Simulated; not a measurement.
Gd2CCl2:

```
CELL_PARAMETERS angstrom
3.76330 0.00000 0.00000
-1.88165 3.25911 0.00000
0.00000 0.00000 9.45930
ATOMIC_POSITIONS crystal
Gd 0.66667 0.33333 0.64525
Gd 0.33333 0.66667 0.35475
Cl 0.66667 0.33333 0.16570
Cl 0.33333 0.66667 0.83430
C 0.00000 0.00000 0.50000
```

- Program: an electronic-structure code
- Task: relaxation of cell and atoms
- Functional: PBEsol
- Dispersion: D3(BJ)
- Potentials or basis: built-in PAW
- Cutoff: 420 eV (not typed: the program's choice for these potentials)
- k mesh: 8 × 8 × 3
- Occupations: fermi-dirac, width 0.05 eV
- Spin: collinear spin, ferromagnetic start
- Starting moments: [7.0, 7.0, 0.0, 0.0, 0.0] μB

At the start: volume 23.20 Å³/atom.

How do energy, volume and symmetry change on relaxing?

It ends after 7 steps and the volume is 20.93 Å³/atom (-9.8 %); space group P-3m1 (No. 164, to 0.05 Å); moment 14.00 μB per cell.

Step by step:
```tsv
step	energy change (eV)	largest force (eV/Å)	volume (Å³)
1	0.0000	0.4819	116.02
2	-0.1259	0.4023	108.86
3	-0.1470	0.2077	106.36
4	-0.1544	0.1275	102.70
5	-0.1612	0.0271	104.55
6	-0.1612	0.0016	104.67
7	-0.1584	0.0016	104.67
```

Final structure:
```
Gd Cl C
1.0
     3.68218    0.00000    0.00000
    -1.84109    3.18886    0.00000
     0.00000    0.00000    8.91425
Gd Cl C
2 2 1
Cartesian
  1.8411 1.0630 5.8156
  0.0000 2.1259 3.0986
  1.8411 1.0630 1.3749
  0.0000 2.1259 7.5393
  0.0000 0.0000 4.4571
```

Caveat: the plane-wave basis is chosen anew once the cell has moved, so the energies of steps on either side of that aren't comparable; without U or exact exchange the f levels are misplaced, which can shift volumes; the PAW data sets come from PBE, with cores solved anew for the run's functional, which leaves a small shift of forces and pressure.

Cost: the PBEsol+D3(BJ) cell relaxation behind this (5 atoms in its input) took 75 s of wall time on 2 threads of Arm Neoverse V2, with a peak memory of 0.54 GiB. Command: `dft run input.yaml --threads 2 --pin off --max-ram 5632MiB --backend cpu --events-out ev --progress --plain --runs-dir out`. The host was shared, so the time is rough. The program was a development build.
